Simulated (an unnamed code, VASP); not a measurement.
# Al36N35O (O_N) in two plane-wave programs

Aim: how closely do two programs agree when they are given the same cell, functional and k mesh? The cell is taken from a series of runs on this material, whose earlier steps may have relaxed, scaled, displaced or heated it; both programs get it as it stands.

Calculated with the unnamed code; plane waves, with VASP 6.6.1 beside it; r2SCAN.

## (1) The structure

The cell holds 72 atoms: 36 Al, 35 N and 1 O. Cell: a = 9.320 Å, b = 9.320 Å, c = 9.956 Å, α = 90.0°, β = 90.0°, γ = 120.0°. It derives from AlN (AlN (P6_3mc)). Nearest the centre at fractional (0.556, 0.444, 0.440): O72 at 0.88 Å, Al18 at 1.79 Å, Al14 at 1.79 Å, Al30 at 1.92 Å, Al17 at 2.14 Å, Al19 at 2.94 Å, N65 at 3.05 Å, N49 at 3.08 Å.

Coordinates:

```
Al N O
1.0
     9.31957    0.00000    0.00000
    -4.65978    8.07098    0.00000
     0.00000    0.00000    9.95648
Al N O
36 35 1
Direct
  0.22459 0.11264 0.25290
  0.11122 0.22270 0.49920
  0.22288 0.11225 0.74869
  0.11234 0.22337 0.00083
  0.22487 0.44615 0.25302
  0.11092 0.55684 0.50133
  0.22284 0.44489 0.74879
  0.11295 0.55624 0.00297
  0.22215 0.77813 0.25134
  0.11068 0.88820 0.50118
  0.22414 0.77922 0.75040
  0.11300 0.89102 0.00282
  0.55515 0.11173 0.24803
  0.45087 0.23464 0.49899
  0.55710 0.11214 0.74806
  0.44442 0.22102 0.99117
  0.54360 0.43872 0.22558
  0.45213 0.55029 0.49930
  0.56447 0.44950 0.73585
  0.44445 0.55781 0.99114
  0.55519 0.77758 0.24806
  0.44513 0.88964 0.49827
  0.55700 0.77921 0.74813
  0.44575 0.89003 0.99960
  0.88970 0.11200 0.25191
  0.77756 0.22588 0.50003
  0.88971 0.11196 0.74987
  0.77869 0.22227 0.00157
  0.88682 0.44577 0.25235
  0.77338 0.55443 0.51850
  0.89588 0.44577 0.75602
  0.77847 0.55638 0.99574
  0.88681 0.77536 0.25215
  0.77753 0.88613 0.50000
  0.89587 0.78434 0.75599
  0.77871 0.89077 0.00153
  0.21932 0.10697 0.44356
  0.11253 0.22315 0.19180
  0.22051 0.11109 0.93897
  0.11129 0.22253 0.69035
  0.21989 0.44687 0.44367
  0.11048 0.55568 0.19293
  0.22043 0.44422 0.93905
  0.11426 0.55732 0.69190
  0.22287 0.77880 0.44143
  0.11046 0.88836 0.19266
  0.22311 0.77892 0.94170
  0.11419 0.89078 0.69179
  0.55511 0.11425 0.43869
  0.44168 0.21421 0.17918
  0.55794 0.11105 0.93800
  0.44353 0.22028 0.69225
  0.44196 0.56119 0.17919
  0.55610 0.44548 0.93652
  0.44338 0.55708 0.69254
  0.55511 0.77560 0.43871
  0.44470 0.88918 0.19024
  0.55806 0.78184 0.93802
  0.44654 0.89024 0.68879
  0.88682 0.11089 0.44199
  0.77844 0.22250 0.19183
  0.88990 0.11236 0.94117
  0.78025 0.22450 0.69117
  0.88865 0.44812 0.44249
  0.77287 0.55324 0.18936
  0.89140 0.44386 0.94544
  0.79694 0.56539 0.70929
  0.88913 0.77620 0.44206
  0.77849 0.88979 0.19169
  0.89144 0.78235 0.94539
  0.78022 0.88950 0.69120
  0.46633 0.39982 0.38917
```

## (2) the unnamed code: single point, r2SCAN

The unnamed code runs on its PAW soft_1 files.

A single point takes one fixed geometry, so differences don't come from the geometry; what else differs is listed under the comparison.

input.yaml reads:

```yaml
crystal:
  checkpoint: "../qm1.relax.run"
  host: checkpoint
basis:
  ecutwfc: 500
  xc_grid: 2
hamiltonian:
  xc: r2scan
  pseudopotentials: { kind: paw, paw: { folder: soft_1 } }
kpoints:
  mp_grid: { grid: [2, 2, 2], shift: [0.5, 0.5, 0.5] }
scf:
  occupations: { method: fermi_dirac, width: 0.01 }
  max_iter: 100
output:
  forces: true
  eigenvalues: true
  charged_corrections: { defect_position: [0.555556, 0.444444, 0.440398] }
checkpoint:
  read: "../qm1.relax.run"
  write: "../qm1.point_neutral.run"
  compress: false
  write_wavefunctions: false
  write_every: 100000
magnetization:
  spin_polarized: true
  initial_magnetization: 1
  spin_locking: { lock_magnetization: hard }
```

The run is started by

```console
dft run input.yaml --threads 4 --pin off --max-ram 7536MiB --backend cpu --events-out ev --progress --plain --runs-dir out
```

Numbers of over 12 decimals in the logs are rounded to 6 here.

Log:

```text
Warning: This run holds its total moment fixed (magnetization.spin_locking.lock_magnetization: hard) and mixes its density by anderson or broyden (scf.mixing.algorithm, typed or taken by auto). Slabs with a fixed moment have converged under broyden above another state at the same moment, at the default mixing steps and at smaller ones, and under scf.lower_state_search: standard, light or off a state that such a mixer [...]
checkpoint.read: neither the saved density nor the saved orbitals are used: the state is of another total charge, and does not settle where this run's electrons and spins go. The run starts from its atoms. Which states do: the manual's quickstart, A charge series.
crystal.checkpoint: the structure is that of <dir>, a `relax` run, at its step 15: its result, under r2scan at a charge of -1 e; 72 atoms read, 0 with a starting moment; this deck's charge is 0 e; no density is read with it (checkpoint.read); crystal.structure_sha256 for this input is
Engine: dft, x86_64-unknown-linux-gnu
Pseudopotentials: kind: paw
Pseudopotential: Al, paw, valence charge 3, recommended cutoff 500 eV (meta_gga), soft_1/Al.paw
Pseudopotential: N, paw, valence charge 5, recommended cutoff 500 eV (meta_gga), soft_1/N.paw
Pseudopotential: O, paw, valence charge 6, recommended cutoff 500 eV (meta_gga), soft_1/O.paw
Functional definition: r2SCAN
  parameter k0 = 0.174
  parameter k1 = 0.065
  parameter a1 = 4.9479
  exchange = r2scan_x(k0 = k0, k1 = k1, a1 = a1)
  correlation = r2scan_c
Crystal: 72 atoms, lattice volume = 748.907 Å³
Basis set: ecut = 500 eV, 18913 PW (Γ), exchange–correlation on 144×144×150 points (8 copies of the dense FFT grid, shifted against one another)
Bands: 217, of which v1, the nominal top of the filled ones, is band 145 counted from 1 (144 counted from 0)
Symmetry: 1 space group operations
Space group: P1 (ITA 1), of the structure as read, at distance tolerance 9.1e-5 Å
Magnetic group: BNS 1.1 (UNI 1), of the structure as read, at distance tolerance 9.1e-5 Å
k-points: 4 of 8 (time reversal used)
Non-local potential: Al, projectors of the file, l = 0: 2, l = 1: 2, l = 2: 1
Non-local potential: N, projectors of the file, l = 0: 2, l = 1: 2, l = 2: 1
Non-local potential: O, projectors of the file, l = 0: 2, l = 1: 2, l = 2: 1
PAW form: soft (Blöchl's): semilocal exchange-correlation on the pseudo side does not see the compensation charge
PAW frozen core: Al, regenerated for the run's functional (the file was generated under x = pbe(κ = 0.804, μ = 0.219515), c = pbe(β = 0.066725))
PAW frozen core: N, regenerated for the run's functional (the file was generated under x = pbe(κ = 0.804, μ = 0.219515), c = pbe(β = 0.066725))
PAW frozen core: O, regenerated for the run's functional (the file was generated under x = pbe(κ = 0.804, μ = 0.219515), c = pbe(β = 0.066725))
PAW one-centre angular grid: Al, 302 points (default); XC on 160 Gauss nodes
PAW one-centre angular grid: N, 302 points (default); XC on 160 Gauss nodes
PAW one-centre angular grid: O, 302 points (default); XC on 160 Gauss nodes
Initial density: superposition of atomic densities (chi_scale 0.1, normalization cell, long waves kept (reshape's long-wave potential 0.19 eV rms))
Starting moments: Σ|m| = 1 μB on 72 of 72 sites
Initial wavefunctions: pseudopotential atomic-orbital guess
Functional: x = r2scan, c = r2scan; τ floored in thin density (d = 2e-4 eV/Å³)
SCF iter   1: F=—  HF=-33642.687873 eV  |F-HF|=—  |Δ(HF+E_count)|=         —  Δρ=6.81e-2 (↑6.73e-2 ↓6.81e-2)  dr2=1.72e2  dr2_τ=4.90e0  dr2_m=1.03e-1  M=1.000 μB ∫|m|=1.008 μB  β_m=1.20  ethr=3.10e-3  ⟨swp⟩=6.0  Hψ=6776  notcnv=0  defer=438
preconditioner: auto → Resta (q_TF=auto, 2.328 Å⁻¹)  ε∞=3.3  [insulator: Δε(μ)=1.734 eV  Ē_g=15.224 eV  σ=0.010 eV  W_gap=1.00  n_scr=156 (ndim 8)  ℏωp=23.1 eV  f_vac=0.000  D(μ)=0.00/eV (n_scr^D=0)  ε∞_Penn≈3.3]
spin=Collinear: Resta preconditioning applied to the charge; magnetization (m = ρ↑ − ρ↓) channel mixes plain (no charge-response kernel on spin).
SCF iter   2: F=—  HF=-33608.821333 eV  |F-HF|=—  |Δ(HF+E_count)|=    3.39e1  Δρ=3.49e-2 (↑3.49e-2 ↓3.48e-2)  dr2=4.63e1  dr2_τ=3.86e-1  dr2_m=2.89e-3  M=1.000 μB ∫|m|=1.100 μB  β_m=1.20  ethr=3.10e-3  ⟨swp⟩=3.0  Hψ=3222  notcnv=0  defer=543  κ⁻¹=1.0e0(r=1)
[...]
atom  62  Al    -0.01674209     0.02582885     0.16456589
  atom  63  N     -0.10973324     0.12122432    -0.18741511
  atom  64  N     -1.25781214    -0.66243435    -1.47686884
  atom  65  Al     0.03657122     0.08541185    -0.45881377
  atom  66  Al    -0.15195143     0.58875540     0.00517444
  atom  67  N     -0.54276299    -0.88848887     0.38453387
  atom  68  N     -0.01779427    -0.05826979     0.15963220
  atom  69  Al    -0.07704537     0.65878582     0.23958028
  atom  70  Al    -0.05043649     0.07685749    -0.01901369
  atom  71  N      0.08799731    -0.23250013    -0.19025917
  atom  72  N     -0.00623480    -0.25550837    -0.13912256
  max |Σ_I F_I| component: 3.48e-2 eV/Å
--- Band table (eV; the first three rows and the last of 8) ---
  k-point 0 ↑: bands = [... 141 lower, 6.6201, 6.6507, 6.7408, 8.3859, 11.2826, 12.2820, 12.8400, 13.0000, ... 68 higher]
  k-point 1 ↑: bands = [... 141 lower, 6.5989, 6.6358, 6.7584, 8.3897, 11.2792, 12.2555, 12.8195, 13.0239, ... 68 higher]
  k-point 2 ↑: bands = [... 141 lower, 6.5432, 6.7135, 6.7709, 8.3063, 11.2205, 12.2837, 12.5841, 12.8141, ... 68 higher]
  k-point 3 ↓: bands = [... 141 lower, 6.5564, 6.7205, 6.7858, 9.9274, 11.9655, 12.4412, 12.7461, 13.0076, ... 68 higher]
```

Wall time 3.4 min (4 threads of Intel Xeon Platinum 8259CL at 2.50GHz (Skylake/Cascade Lake), shared host); peak memory 4.6 GiB.

## (3) VASP: single point, r2SCAN

The same cell, functional, mesh and smearing now go to VASP, with its own data sets.

Lines of VASP's logs that name or quote its potential files are left out.

INCAR reads:

```
SYSTEM = Al36N35O
PREC = Accurate
ENCUT = 580
EDIFF = 1E-06
NELM = 200
ISMEAR = -1
SIGMA = 0.01
LREAL = Auto
ALGO = Normal
METAGGA = R2SCAN
LASPH = .TRUE.
NBANDS = 200
ISPIN = 2
MAGMOM = -0 0 0 0 -0 0 0 0 0 0 -0 0 0 0 0 0 0 0 0 0 0 0 0 0 0 -0 -0 0 -0 0.05 0 -0 -0 -0 0 0 0 0 0 -0 0 0 0 0 0 0 0 0 0 0 0 0.04 0 -0 0.04 0.01 0 0 0 -0 0 0 -0 0.02 -0 0 0.08 0.02 0 0 -0 0.13
LORBIT = 11
LWAVE = .FALSE.
LCHARG = .FALSE.
ISIF = 2
ISYM = 0
NUPDOWN = 1
GGA_COMPAT = .FALSE.
LMIXTAU = .TRUE.
KPAR = 4
```

POSCAR reads:

```
Al36N35O
1.0
    9.3195655359      0.0000000860      0.0000000000
   -4.6597828424      8.0709804634      0.0000000000
    0.0000000000      0.0000000000      9.9564777190
Al N O
36 35 1
Direct
    0.2245880424      0.1126409242      0.2528952328
    0.1112225902      0.2226980380      0.4991969201
    0.2228774348      0.1122529290      0.7486874015
    0.1123412033      0.2233671924      0.0008305942
    0.2248699076      0.4461476219      0.2530206419
    0.1109227059      0.5568421940      0.5013303747
    0.2228405568      0.4448850609      0.7487921901
    0.1129505245      0.5562418033      0.0029691815
    0.2221522813      0.7781324905      0.2513384794
    0.1106782177      0.8882012181      0.5011804468
    0.2241394873      0.7792162156      0.7504004981
    0.1130036459      0.8910155180      0.0028209806
    0.5551488023      0.1117261769      0.2480261796
    0.4508684171      0.2346358370      0.4989879157
    0.5571031252      0.1121404933      0.7480598798
    0.4444204553      0.2210182086      0.9911697770
    0.5435964349      0.4387216866      0.2255839877
    0.4521330287      0.5502888743      0.4992963311
    0.5644747626      0.4495028432      0.7358528909
    0.4444502991      0.5578099101      0.9911359518
    0.5551921597      0.7775848515      0.2480563659
    0.4451319996      0.8896352131      0.4982730222
    0.5569966808      0.7792103455      0.7481280798
    0.4457453576      0.8900340932      0.9996030281
    0.8896986912      0.1119968385      0.2519063828
    0.7775594148      0.2258810517      0.5000303896
    0.8897127698      0.1119595598      0.7498738729
    0.7786889280      0.2222710458      0.0015665016
    0.8868224493      0.4457700370      0.2523477820
    0.7733766263      0.5544341788      0.5184959306
    0.8958750495      0.4457672607      0.7560249291
    0.7784707646      0.5563840979      0.9957399409
    0.8868082158      0.7753597450      0.2521484070
    0.7775295805      0.8861288876      0.4999951817
    0.8958651722      0.7843447429      0.7559934193
    0.7787078279      0.8907693352      0.0015261963
    0.2193201293      0.1069735051      0.4435629068
    0.1125286905      0.2231508369      0.1918022148
    0.2205115810      0.1110878454      0.9389652611
    0.1112892593      0.2225309165      0.6903465928
    0.2198866796      0.4468721588      0.4436700467
    0.1104789206      0.5556800471      0.1929258504
    0.2204302141      0.4442213948      0.9390479188
    0.1142647576      0.5573248415      0.6919036584
    0.2228686249      0.7787957059      0.4414253891
    0.1104557716      0.8883605239      0.1926604665
    0.2231055898      0.7789201872      0.9417001241
    0.1141923042      0.8907752012      0.6917908650
    0.5551122950      0.1142540964      0.4386906763
    0.4416844758      0.2142122310      0.1791826136
    0.5579356567      0.1110454725      0.9379975168
    0.4435263964      0.2202768345      0.6922455019
    0.4419607008      0.5611901860      0.1791901818
    0.5560952880      0.4454756722      0.9365212101
    0.4433773196      0.5570799970      0.6925355617
    0.5551117708      0.7756016059      0.4387094606
    0.4447043338      0.8891836975      0.1902439043
    0.5580606847      0.7818379393      0.9380187311
    0.4465441450      0.8902384157      0.6887896116
    0.8868205599      0.1108948924      0.4419940148
    0.7784442598      0.2224961657      0.1918263201
    0.8899039944      0.1123635990      0.9411659278
    0.7802508715      0.2244994172      0.6911684715
    0.8886527513      0.4481178658      0.4424949928
    0.7728745001      0.5532368186      0.1893634943
    0.8913967215      0.4438579613      0.9454425691
    0.7969410328      0.5653879503      0.7092857791
    0.8891349361      0.7762049705      0.4420551937
    0.7784899728      0.8897912976      0.1916899703
    0.8914413474      0.7823534085      0.9453931095
    0.7802236335      0.8894957914      0.6911972253
    0.4663285907      0.3998198149      0.3891689011
```

KPOINTS reads:

```
Points of the shifted mesh
8
Reciprocal
 0.2500000000  0.2500000000  0.2500000000 1
 0.2500000000  0.2500000000  0.7500000000 1
 0.2500000000  0.7500000000  0.2500000000 1
 0.2500000000  0.7500000000  0.7500000000 1
 0.7500000000  0.2500000000  0.2500000000 1
 0.7500000000  0.2500000000  0.7500000000 1
 0.7500000000  0.7500000000  0.2500000000 1
 0.7500000000  0.7500000000  0.7500000000 1
```

The projector-augmented-wave data sets are Al, N and O (PBE family, release 64).

The run is started by

```console
mpirun -np 8 vasp_std
```

Log:

```text
[banner, memory and clock lines left out]
running    8 mpi-ranks, on    1 nodes
[...]
|                                                                             |
|           W    W    AA    RRRRR   N    N  II  N    N   GGGG   !!!           |
|           W    W   A  A   R    R  NN   N  II  NN   N  G    G  !!!           |
|           W    W  A    A  R    R  N N  N  II  N N  N  G       !!!           |
|           W WW W  AAAAAA  RRRRR   N  N N  II  N  N N  G  GGG   !            |
|           WW  WW  A    A  R   R   N   NN  II  N   NN  G    G                |
|           W    W  A    A  R    R  N    N  II  N    N   GGGG   !!!           |
|                                                                             |
|     For optimal performance we recommend to set                             |
|       NCORE = 2 up to number-of-cores-per-socket                            |
|     NCORE specifies how many cores store one orbital (NPAR=cpu/NCORE).      |
|     This setting can greatly improve the performance of VASP for DFT.       |
[...]
|                                                                             |
|     You enforced a specific xc type in the INCAR file but a different       |
|     [... a line on the potential file left out ...]
|     I HOPE YOU KNOW WHAT YOU ARE DOING!                                     |
|                                                                             |

 LDA part: xc-table for (None), standard interpolation
 POSCAR, INCAR and KPOINTS ok, starting setup
[...]
entering main loop
       N       E                     dE             d eps       ncg     rms          rms(c)
DAV:   1     0.115627214196E+04    0.11563E+04   -0.14824E+05  6400   0.148E+03
DAV:   2    -0.696410288203E+03   -0.18527E+04   -0.17662E+04  7992   0.297E+02
DAV:   3    -0.841551875899E+03   -0.14514E+03   -0.14398E+03  7792   0.891E+01
DAV:   4    -0.843771654424E+03   -0.22198E+01   -0.22127E+01  7648   0.116E+01
[...]
DAV:  21    -0.687312320621E+03   -0.35089E-04   -0.39928E-05  6856   0.185E-02    0.334E-02
DAV:  22    -0.687312324236E+03   -0.36155E-05   -0.36726E-06  6256   0.570E-03    0.208E-02
DAV:  23    -0.687312324641E+03   -0.40438E-06   -0.23028E-06  4928   0.419E-03
   1 F= -.68731232E+03 E0= -.68731232E+03  d E =-.684495E-11  mag=     1.0000
```

OUTCAR, selected parts (step 3):

```text
  FREE ENERGIE OF THE ION-ELECTRON SYSTEM (eV)
  ---------------------------------------------------
  free  energy   TOTEN  =      -687.3123246408 eV

  energy  without entropy=     -687.3123246408  energy(sigma->0) =     -687.31232464

 magnetization (x)
# of ion       s       p       d       tot
------------------------------------------
    1       -0.000  -0.000   0.000  -0.000
    2        0.000   0.000   0.000   0.000
    3        0.001   0.001   0.000   0.002
    4        0.000  -0.000   0.000   0.000
    5       -0.000  -0.000   0.000  -0.000
    6        0.001   0.001   0.000   0.002
    7        0.001   0.001   0.000   0.002
    8       -0.000   0.000   0.000   0.000
    9        0.000   0.000   0.000   0.000
   10        0.001   0.001   0.000   0.002
   11        0.000  -0.000   0.000  -0.000
   12       -0.000   0.000   0.000   0.000
   13       -0.000  -0.000   0.000  -0.000
[...]
--------------------------------------------------
tot          0.077   0.405   0.000   0.482
```

The gap is read on the k-mesh alone, so it is an upper bound where the band edges lie off the mesh. The PAW data sets were made with PBE, which is usual practice but a small mismatch for other functionals.

## (4) Comparison

Known differences besides the potentials themselves: VASP starts from the moments at which the unnamed code ended; VASP keeps PBE cores, the unnamed code makes them for the functional; the cutoff is 500 eV in the unnamed code and 580 eV in VASP (PREC = Accurate, projectors in real space); site moments are counted in spheres of each program's own size. Total energies have different zeros and are not compared.

Compared:

| quantity | unnamed code | VASP | difference |
| --- | --- | --- | --- |
| total moment, fixed by the input (μB) | 1.00 | 1.00 | 0.00 |
| moment on O72 (μB) | 0.12 | 0.13 | 0.00 |
| moment on Al30 (μB) | 0.05 | 0.11 | -0.05 |
| moment on N67 (μB) | 0.08 | 0.08 | 0.00 |

Forces on 7 of the 72 atoms, those with the largest forces and the largest differences (eV/Å; atoms numbered as in POSCAR):

| atom | unnamed code x, y, z | VASP x, y, z |
| --- | --- | --- |
| Al14 | -0.655, -2.161, -0.407 | -0.663, -2.168, -0.416 |
| Al18 | -2.262, 0.534, -0.438 | -2.272, 0.532, -0.445 |
| Al19 | -0.377, -0.263, 2.163 | -0.376, -0.262, 2.170 |
| Al30 | 2.131, 1.220, -0.581 | 2.136, 1.225, -0.582 |
| N52 | 0.254, 1.112, -0.939 | 0.257, 1.116, -0.942 |
| N67 | -1.258, -0.662, -1.477 | -1.268, -0.668, -1.483 |
| O72 | 1.484, 0.874, 2.293 | 1.498, 0.882, 2.320 |

The forces differ by 4.3 meV/Å r.m.s., which is 0.9 % of the r.m.s. force of 0.476 eV/Å (both taken over all components). VASP's last cycles still show a density residual of 2e-03, so its state may not be settled.

## (5) Outcome

```
r.m.s. force difference (single point, r2SCAN) : 0.91 % of the r.m.s. force
```

What this shows: The r.m.s. force difference is 0.91 % of the r.m.s. force (single point, r2SCAN), within the 3 % picked in this series as the mark of a large difference. Such differences can come from data sets, numerical settings and the points named under the comparisons, not from the functional's error against experiment.

[Lines on the potential files, build, host, timing and source positions are cut from VASP's logs without a mark.]

[Logs are printed without paths, hosts, clocks, repeated set-up lines and the standing remarks that a program may print on its own settings, such as how far it seeks lower states.]

[Hosts, paths, dates, database ids (printed as entryN), source tags and the programs' standing remarks are cut or masked in the printed files.]

[VASP runs that did not converge can be left out without a line of their own.]
